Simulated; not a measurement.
**GeI2: two-dimensional strain map**

Method: DFT PBE, scalar-relativistic, plane waves, PAW. Cutoff 420 eV, Γ-centred 9×9×4 k-points, Gaussian smearing of 0.05 eV. No spin polarisation. Energies are free energies at this smearing, counted from the undisturbed cell; pressure is positive in compression.

Reference structure (as given, not relaxed at this level; it stands at 4.0 GPa, and it needn't be the usual structure):

```
Ge I
1.0
     4.13000    0.00000    0.00000
    -2.06500    3.57668    0.00000
     0.00000    0.00000    6.79000
Ge I
1 2
Direct
  0.00000 0.00000 0.00000
  0.33333 0.66667 0.25000
  0.66667 0.33333 0.75000
```

The cell holds layers and no dispersion correction was added, so their binding is poorly described.

The cell is strained by p along both x and y and by q along z, fractional coordinates fixed. Points are written (p, q).

Energy above the undisturbed cell in meV/atom (a dash: not computed):

```csv
p \ q,-0.050,0.000,0.050
-0.050,?,140.7,79.6
0.000,57.0,0.0,-27.4
0.050,?,-42.0,-44.4
```

**Question.** Fill in the withheld energies.

**Answer.** (-0.050, -0.050): 238.3; (0.050, -0.050): -16.1.

Cost: 9 of the runs behind this (PBE single point; inputs of 3 atoms) needed 6.7 to 9.7 s of wall time each (median 7.1 s), on one thread (processor not recorded). Launch command: `dft run input.yaml --threads 1 --pin off --max-ram 1228MiB --backend cpu --events-out ev --progress --plain --runs-dir out`. The program was a development build.
